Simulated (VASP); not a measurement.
HCl: single point with PBEsol

HCl:

```
H Cl
1.0
     5.88325   -5.10353    0.00000
     5.88325    5.10353    0.00000
     0.00000    0.00000   10.85346
H Cl
16 16
Direct
  0.34993 0.04125 0.06408
  0.97781 0.29379 0.28821
  0.58264 0.02195 0.59877
  0.03392 0.40065 0.87709
  0.45447 0.45641 0.00838
  0.18787 0.89726 0.35593
  0.54837 0.72286 0.45448
  0.01309 0.00125 0.80735
  0.07386 0.10988 0.05542
  0.56458 0.44198 0.34696
  0.98864 0.04508 0.58675
  0.41008 0.39084 0.73809
  0.04363 0.68946 0.10859
  0.63128 0.01564 0.34940
  0.79979 0.61466 0.56984
  0.50486 0.00395 0.82461
  0.37797 0.12354 0.97174
  0.15809 0.26304 0.28043
  0.48826 0.08338 0.50213
  0.09039 0.34355 0.77006
  0.29839 0.51842 0.97536
  0.04853 0.87227 0.30816
  0.40729 0.62896 0.42395
  0.07929 0.87503 0.72700
  0.94750 0.21734 0.00750
  0.68013 0.38098 0.25514
  0.90453 0.19298 0.53850
  0.56656 0.32339 0.72299
  0.90753 0.67226 0.04285
  0.66719 0.91320 0.25056
  0.80588 0.70413 0.47885
  0.56781 0.88336 0.75407
```

| Quantity | Value |
| --- | --- |
| Program | VASP 6.6.1 |
| Task | single point |
| Functional | PBEsol |
| Potentials or basis | VASP PAW PBE potentials, release 64 (H, Cl) |
| Cutoff | 520 eV |
| k mesh | 1 × 1 × 1 |
| Occupations | fermi-dirac, width 0.05 eV |
| Spin | no spin polarisation |

```
Pressure               : 2.2 GPa
Largest force          : 3.044 eV/Å
Band gap on the k mesh : 4.69 eV, direct
```

Forces on the atoms (eV/Å):
```
H   -1.130 -0.903  1.962
H    1.089 -1.376 -0.074
H   -0.168  0.225 -0.210
H    0.153 -0.116 -0.024
H    0.002  0.050  0.076
H    1.276 -0.902  0.652
H   -1.794 -0.011 -0.531
H   -0.314 -0.991 -0.897
H   -0.001  0.549 -0.071
H    0.474 -0.498 -0.784
H    0.262  0.704 -0.155
H   -0.421  0.845  0.178
H   -0.144  0.068  0.018
H   -0.245 -0.261 -0.443
H   -1.404 -1.114  2.461
H    0.314  1.024  0.964
Cl   1.121  0.459 -1.548
Cl  -0.855  1.427  0.068
Cl  -0.116  0.206 -0.266
Cl   0.278  0.197 -0.725
Cl   0.760  0.188  0.234
Cl  -1.048  0.614 -0.839
Cl   1.531 -0.030  0.652
Cl   0.305  0.928  0.951
Cl  -0.806 -0.281  0.595
Cl  -0.237  0.304  0.498
Cl  -0.277 -0.590  0.066
Cl   0.709 -0.544  0.092
Cl   0.041  0.109 -0.068
Cl   0.021  0.537 -0.064
Cl   1.156  0.991 -1.955
Cl  -0.531 -1.804 -0.813
```

Stress tensor (GPa, compression positive):
```
 2.19  0.51 -0.61
 0.51  1.80 -0.41
-0.61 -0.41  2.65
```

Levels at points of the mesh, in eV from the valence-band top:
| k point | band 62 | band 63 | band 64 | band 65 | band 66 | band 67 |
| --- | --- | --- | --- | --- | --- | --- |
| (0.00, 0.00, 0.00) | -0.20 | -0.14 | 0.00 | 4.69 | 5.36 | 5.68 |

Run time: 110 s on 1 thread of Intel(R) Xeon(R) Platinum 8259CL CPU @ 2.50GHz (Skylake/Cascade Lake), on a shared host, peak memory 0.61 GiB.

Caveat: the k mesh is coarse (spacing up to 0.81 Å⁻¹), so the values aren't converged; the PAW data sets were made with another functional, which shifts forces and pressure a little; an odd mesh through Γ misses points on the zone boundary, where band edges often lie.
